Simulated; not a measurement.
The cell is COD entry 4124013, as deposited and not checked against the literature; nothing was relaxed.

SrGaGeH: DFT, PBE, all-electron LAPW, scalar-relativistic.

```yaml
crystal:
  lattice:
    - [4.2221017938, 0.0, 0.0]
    - [-2.1110508969, 3.6564474108, 0.0]
    - [0.0, 0.0, 4.9691]
  atoms:
    - { symbol: Sr, position: [0.0, 0.0, 0.0] }
    - { symbol: Ga, position: [0.6666666667, 0.3333333333, 0.5585] }
    - { symbol: Ge, position: [0.3333333333, 0.6666666667, 0.4402] }
    - { symbol: H, position: [0.6666666667, 0.3333333333, 0.9056] }
kpoints:
  mp_grid: { grid: [7, 7, 6] }
  band_path:
    path:
      - [0.0, 0.0, 0.0]
      - [0.5, 0.0, 0.0]
      - [0.3333333333, 0.3333333333, 0.0]
      - [0.0, 0.0, 0.0]
      - [0.0, 0.0, 0.5]
      - [0.5, 0.0, 0.5]
      - [0.3333333333, 0.3333333333, 0.5]
      - [0.0, 0.0, 0.5]
      - [0.5, 0.0, 0.5]
    npoints: 8
scf:
  occupations: { method: fermi_dirac, width: 0.03 }
hamiltonian:
  xc: pbe
  pseudopotentials: { kind: all_electron, lapw: { basis_error: 0.0005 } }
output:
  forces: true
  stress: true
  eigenvalues: true
  fatbands: true
  populations: true
  dos: { projected: true, de: 0.2, e_range: [-14, 8] }
```

Output:

```
Sr: projections on atomic orbitals take those of the free atom 1s2 2s2 2p6 3s2 3p6 3d10 4s2 4p6 5s2, of charge +0.00 (hamiltonian.pseudopotentials.projection_atoms)
Ga: projections on atomic orbitals take those of the free atom 1s2 2s2 2p6 3s2 3p6 3d10 4s2 4p1, of charge +0.00 (hamiltonian.pseudopotentials.projection_atoms)
Ge: projections on atomic orbitals take those of the free atom 1s2 2s2 2p6 3s2 3p6 3d10 4s2 4p2, of charge +0.00 (hamiltonian.pseudopotentials.projection_atoms)
H: projections on atomic orbitals take those of the free atom 1s1, of charge +0.00 (hamiltonian.pseudopotentials.projection_atoms)
LAPW: plane waves up to 10.314 Å⁻¹, error target 5.0e-4 eV per atom; small_component_spin mean_spin; H in spheres of 0.577 Å, 1 of its electrons in bands, Dirac shells []; Ga in spheres of 1.148 Å, 21 of its electrons in bands, Dirac shells []; Ge in spheres of 1.148 Å, 22 of its electrons in bands, Dirac shells []; Sr in spheres of 1.148 Å, 28 of its electrons in bands, Dirac shells []
Engine: dft
Pseudopotentials: kind: all_electron
Pseudopotential: Sr, LAPW, valence charge 28, Koelling and Harmon's equation, gaussian nucleus
Pseudopotential: Ga, LAPW, valence charge 21, Koelling and Harmon's equation, gaussian nucleus
Pseudopotential: Ge, LAPW, valence charge 22, Koelling and Harmon's equation, gaussian nucleus
Pseudopotential: H, LAPW, valence charge 1, Koelling and Harmon's equation, gaussian nucleus
Functional definition: PBE
  parameter kappa = 0.804
  parameter beta = 0.06672455060314922
  exchange = pbe_x(kappa = kappa, mu = beta*pi^2/3)
  correlation = pbe_c(beta = beta)
Crystal: 4 atoms, lattice volume = 76.712 Å³
Basis set: ecut = 405.2926218487497 eV, 1427 PW (Γ), exchange–correlation at level 2
Bands: 44, of which v1, the nominal top of the filled ones, is band 36 counted from 1 (35 counted from 0)
Symmetry: 6 space group operations
Space group: P3m1 (ITA 156), of the structure as read, at distance tolerance 4.2e-5 Å
k-points: 40 of 294 (time reversal used)
Non-local potential: Sr, projectors of the file, none
Non-local potential: Ga, projectors of the file, none
Non-local potential: Ge, projectors of the file, none
Non-local potential: H, projectors of the file, none
Initial density: superposition of atomic densities (chi_scale 0.1, normalization cell, long waves kept (reshape's long-wave potential 0.01 eV rms))
Initial wavefunctions: plane waves of lowest kinetic energy (no species holds an atomic orbital)
Functional: x = pbe(κ = 0.804, μ = 0.2195149727645171), c = pbe(β = 0.06672455060314922)
iter 1 solved again at ethr=1.66e-3 eV; its pass at ethr=1.00e-1 eV (dr2=1.19e0 eV) is discarded
SCF iter   1: F=—  HF=-196553.497746 eV  |F-HF|=—  |Δ(HF+E_count)|=         —  Δρ=3.63e-2  dr2=1.19e0  ethr=1.66e-3  ⟨swp⟩=2.0  Hψ=10998  notcnv=0
preconditioner: auto → Resta (q_TF=auto, 2.700 Å⁻¹)  ε∞=2.8  [insulator: Δε(μ)=0.628 eV  Ē_g=19.083 eV  σ=0.030 eV  W_gap=1.00  n_scr=22 (ndim 8)  ℏωp=25.4 eV  f_vac=0.000  D(μ)=0.00/eV (n_scr^D=0)  ε∞_Penn≈2.8]
SCF iter   2: F=—  HF=-196553.135899 eV  |F-HF|=—  |Δ(HF+E_count)|=   3.62e-1  Δρ=1.81e-2  dr2=3.31e-1  ethr=1.66e-3  ⟨swp⟩=3.0  Hψ=5212  notcnv=0
iter 3 solved again at ethr=4.26e-5 eV; its pass at ethr=4.60e-4 eV (dr2=3.07e-2 eV) is discarded
SCF iter   3: F=—  HF=-196553.081280 eV  |F-HF|=—  |Δ(HF+E_count)|=   5.46e-2  Δρ=5.69e-3  dr2=3.07e-2  ethr=4.26e-5  ⟨swp⟩=2.0  Hψ=8941  notcnv=0
SCF iter   4: F=—  HF=-196553.043136 eV  |F-HF|=—  |Δ(HF+E_count)|=   3.81e-2  Δρ=2.50e-3  dr2=5.81e-3  ethr=4.26e-5  ⟨swp⟩=3.0  Hψ=5394  notcnv=0
SCF iter   5: F=—  HF=-196553.045795 eV  |F-HF|=—  |Δ(HF+E_count)|=         —  Δρ=5.62e-4  dr2=3.38e-4  ethr=8.08e-6  ⟨swp⟩=3.0  Hψ=5305  notcnv=0
the basis was enlarged: its passes take 273.7 KiB over the memory plan, 1 of 1 planned eigensolver slots
SCF iter   6: F=—  HF=-196553.045293 eV  |F-HF|=—  |Δ(HF+E_count)|=   5.02e-4  Δρ=3.15e-4  dr2=8.28e-5  ethr=4.70e-7  ⟨swp⟩=3.0  Hψ=5044  notcnv=0
SCF iter   7: F=—  HF=-196553.045358 eV  |F-HF|=—  |Δ(HF+E_count)|=   6.51e-5  Δρ=9.84e-5  dr2=6.73e-6  ethr=1.15e-7  ⟨swp⟩=3.0  Hψ=5005  notcnv=0
SCF iter   8: F=—  HF=-196553.045362 eV  |F-HF|=—  |Δ(HF+E_count)|=   4.00e-6  Δρ=3.77e-5  dr2=1.18e-6  ethr=9.35e-9  ⟨swp⟩=3.0  Hψ=5002  notcnv=0
SCF iter   9: F=—  HF=-196553.045363 eV  |F-HF|=—  |Δ(HF+E_count)|=   8.90e-7  Δρ=8.52e-6  dr2=7.54e-8  ethr=1.64e-9  ⟨swp⟩=3.0  Hψ=5005  notcnv=0
SCF iter  10: F=-196553.045363 eV  HF=-196553.045363 eV  |F-HF|=6.69e-10  |Δ(HF+E_count)|=   2.65e-9  Δρ=2.83e-6  dr2=7.90e-9  ethr=1.05e-10  ⟨swp⟩=3.0  Hψ=5005  notcnv=0
SCF 1 converged in 10 iterations: F = -196553.045363 eV  dr2 = 7.90e-9
NSCF: frozen V_eff on 65 k-points
SCF converged after 10 iterations
Free energy (F): -196553.045363 eV
Harris-Foulkes:  -196553.045363 eV  (|F-HF|=6.69e-10)
Internal energy: -196553.045362 eV  (E = F + TS)
E sigma→0 (E₀):  -196553.045362 eV
Entropy (-TS):   -0.000001 eV (-0.000 meV/atom)
Fermi energy:    10.522437 eV
--- Per-component energies (eV) ---
  E_band       = -5087.753285
  E_kinetic    = 201358.658268
  E_xc         = -7104.471883
  E_electrostatic = -390807.231746  (all electrons and nuclei)
  E_smearing   = -0.000001  (= −TS)
  E_closure    = 0.000000  (closes the sum)
  E_atoms      = -196538.723252  (free atoms, spherical and without spin; not in F)
  Σ components = -196553.045363   (vs F -196553.045363, Δ=0.00e0)
  Basis errors (estimates in eV, not in F): energy 2.4e-4 per atom: plane waves 2.2e-4 (1.3e-4 summed), levels above the bands 8.8e-73, relativity 7.0e-8, radial functions 1.8e-5, core shells 2.3e-10; eigenvalues (radial functions only) 2.6e-6; not estimated: angular momenta, meshes, grids; target (lapw.basis_error) 5.0e-4; muffin-tin radii H 0.577 Å, Ga 1.148 Å, Ge 1.148 Å, Sr 1.148 Å
--- Forces (eV/Å), atoms counted from 1 ---
  atom   1  Sr     0.00000000     0.00000000     0.03465863
  atom   2  Ga     0.00000000     0.00000000    -0.10829189
  atom   3  Ge     0.00000000     0.00000000    -0.10089788
  atom   4  H      0.00000000    -0.00000000     0.17450967
  max |Σ_I F_I| component: 2.15e-5 eV/Å
--- Stress (GPa, compression-positive) ---
        1.409468      -0.000000       0.000000
       -0.000000       1.409468       0.000000
        0.000000       0.000000       1.278047
  P = ⅓ Tr σ = 1.3657 GPa (13.657 kbar)
--- Band table (eV; the first three rows and the last of 40) ---
  k-point 0: bands = ["-317.7190", "-240.0941", "-240.0848", "-240.0848", "-152.6871", "-133.4493", "-112.0348", "-112.0318", "-112.0318", "-112.0250", "-112.0250", "-99.8286", "-99.8286", "-99.7842", "-84.1926", "-84.1715", "-84.1715", "-25.0637", "-13.6146", "-13.6146", "-13.5600", "-13.5600", "-13.5494", "-7.1875", "-7.0084", "-7.0084", "-4.6479", "-4.5756", "-4.5756", "-4.5381", "-4.5381", "-0.2120", "5.3813", "8.5358", "9.7054", "9.7054", "11.0041", "13.7067", "13.7067", "14.4848", "14.7080", "14.7080", "14.7869", "14.7869"]
  k-point 1: bands = ["-317.7190", "-240.0941", "-240.0848", "-240.0848", "-152.6871", "-133.4493", "-112.0348", "-112.0318", "-112.0318", "-112.0250", "-112.0250", "-99.8286", "-99.8286", "-99.7842", "-84.1926", "-84.1715", "-84.1715", "-25.0635", "-13.6146", "-13.6146", "-13.5601", "-13.5601", "-13.5493", "-7.2043", "-7.0077", "-7.0077", "-4.6463", "-4.5760", "-4.5760", "-4.5378", "-4.5378", "-0.0887", "4.9507", "8.9325", "9.8078", "9.8078", "11.1140", "13.0793", "13.0793", "14.1967", "14.2294", "14.2294", "15.2831", "15.7843"]
  k-point 2: bands = ["-317.7190", "-240.0941", "-240.0848", "-240.0848", "-152.6871", "-133.4493", "-112.0348", "-112.0318", "-112.0318", "-112.0250", "-112.0250", "-99.8286", "-99.8286", "-99.7842", "-84.1926", "-84.1715", "-84.1715", "-25.0631", "-13.6146", "-13.6146", "-13.5602", "-13.5602", "-13.5491", "-7.2374", "-7.0063", "-7.0063", "-4.6431", "-4.5769", "-4.5769", "-4.5374", "-4.5374", "0.1918", "4.2164", "9.6834", "10.0562", "10.0562", "11.1321", "12.4145", "12.4145", "13.5259", "13.5259", "13.5905", "16.5145", "17.3767"]
  k-point 39: bands = ["-317.7190", "-240.0941", "-240.0848", "-240.0848", "-152.6871", "-133.4493", "-112.0348", "-112.0318", "-112.0318", "-112.0250", "-112.0250", "-99.8286", "-99.8286", "-99.7842", "-84.1926", "-84.1716", "-84.1715", "-25.0485", "-13.6145", "-13.6128", "-13.5614", "-13.5604", "-13.5464", "-7.1993", "-7.1775", "-7.1273", "-4.6148", "-4.5926", "-4.5628", "-4.5375", "-4.5310", "2.0514", "3.3443", "6.0964", "7.2991", "8.8798", "12.8682", "13.8817", "14.6551", "14.9483", "15.4944", "16.0113", "16.2612", "16.8599"]
--- Löwdin populations: 4 sites ---
  site symbol       q [e]
     0     Sr     36.2484
     1     Ga     31.4346
     2     Ge     32.7675
     3      H      1.3073
  spilling = 0.002375 (of n_electrons = 102.000000)
```

populations.tsv:

```
# site	symbol	l	j	q
# orbitals = lowdin
# n_electrons = 102.000000
# spilling = 0.002375
# projection_atom_Sr: 1s2 2s2 2p6 3s2 3p6 3d10 4s2 4p6 5s2
# projection_atom_Ga: 1s2 2s2 2p6 3s2 3p6 3d10 4s2 4p1
# projection_atom_Ge: 1s2 2s2 2p6 3s2 3p6 3d10 4s2 4p2
# projection_atom_H: 1s1
0	Sr	0_1S	-	1.999998
0	Sr	0_2S	-	1.999896
0	Sr	0_3S	-	1.998025
0	Sr	0_4S	-	1.957607
0	Sr	0_5S	-	0.316568
0	Sr	1_2P	-	6.000000
0	Sr	1_3P	-	5.999921
0	Sr	1_4P	-	5.976423
0	Sr	2_3D	-	9.999989
1	Ga	0_1S	-	1.999989
1	Ga	0_2S	-	1.999463
1	Ga	0_3S	-	1.987308
1	Ga	0_4S	-	1.110770
1	Ga	1_2P	-	5.999990
1	Ga	1_3P	-	5.995989
1	Ga	1_4P	-	2.353826
1	Ga	2_3D	-	9.987232
2	Ge	0_1S	-	1.999988
2	Ge	0_2S	-	1.999391
2	Ge	0_3S	-	1.986535
2	Ge	0_4S	-	1.367289
2	Ge	1_2P	-	5.999991
2	Ge	1_3P	-	5.997052
2	Ge	1_4P	-	3.421409
2	Ge	2_3D	-	9.995837
3	H	0_1S	-	1.307305
```

Timing: the run behind this (4 atoms in its input) needed 1.7 min of wall time on one thread (processor not recorded). The program was a development build.
